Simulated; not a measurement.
Set up this calculation, as the native input.

* Task: single point
* Functional: PBE
* Potentials or basis: built-in PAW
* Cutoff: 420 eV (not typed: the program's choice for these potentials)
* k mesh: 2 × 4 × 4
* Occupations: fermi-dirac, width 0.05 eV
* Spin: no spin polarisation

Crystal: SiO2.

```
CELL_PARAMETERS angstrom
8.27706 0.00000 0.00000
0.00000 4.40434 2.48102
0.00000 -4.40434 2.48102
ATOMIC_POSITIONS crystal
Si 0.06267 0.65976 0.33133
Si 0.56267 0.33133 0.65976
Si 0.43733 0.65976 0.33133
Si 0.93733 0.33133 0.65976
O 0.95668 0.96807 0.53467
O 0.50000 0.39658 0.39658
O 0.04332 0.53467 0.96807
O 0.75000 0.42639 0.73877
O 0.45668 0.53467 0.96807
O 0.25000 0.73877 0.42639
O 0.54332 0.96807 0.53467
O 0.00000 0.39658 0.39658
```

The cell comes from a database or a generator and needn't be the stable form of this composition.

One way to write it, as run:

input.yaml

```yaml
crystal:
  lattice:
    - [8.27706003, 0.0, 0.0]
    - [0.0, 4.40433797, 2.4810154021]
    - [0.0, -4.40433797, 2.4810154021]
  atoms:
    - { symbol: Si, position: [0.06267094, 0.65976343, 0.33132652] }
    - { symbol: Si, position: [0.56267094, 0.33132652, 0.65976343] }
    - { symbol: Si, position: [0.43732906, 0.65976343, 0.33132652] }
    - { symbol: Si, position: [0.93732906, 0.33132652, 0.65976343] }
    - { symbol: O, position: [0.95668027, 0.96807212, 0.53467447] }
    - { symbol: O, position: [0.5, 0.39658322, 0.39658322] }
    - { symbol: O, position: [0.04331973, 0.53467447, 0.96807212] }
    - { symbol: O, position: [0.75, 0.42638748, 0.73876801] }
    - { symbol: O, position: [0.45668027, 0.53467447, 0.96807212] }
    - { symbol: O, position: [0.25, 0.73876801, 0.42638748] }
    - { symbol: O, position: [0.54331973, 0.96807212, 0.53467447] }
    - { symbol: O, position: [0.0, 0.39658322, 0.39658322] }
hamiltonian:
  xc: pbe
  pseudopotentials: { kind: paw }
kpoints:
  mp_grid: { grid: [2, 4, 4] }
scf:
  occupations: { method: fermi_dirac, width: 0.05 }
output:
  forces: true
  stress: true
  eigenvalues: true
```

Potentials or basis: built-in PAW.

Run with:

```console
$ dft run input.yaml --threads 4 --pin off --max-ram 11264MiB --backend cpu --events-out ev --progress --plain --runs-dir out
```

It gave:

```json
{
  "Pressure": "4.5 GPa",
  "Largest force": "0.272 eV/Å",
  "Band gap on the k mesh": "5.80 eV, direct"
}
```

Caveat: the pressure holds a Pulay correction of +0.5 GPa for the finite cutoff.

It took 2.4 s on 4 threads of Arm Neoverse V1 (shared host), peak memory 0.47 GiB.
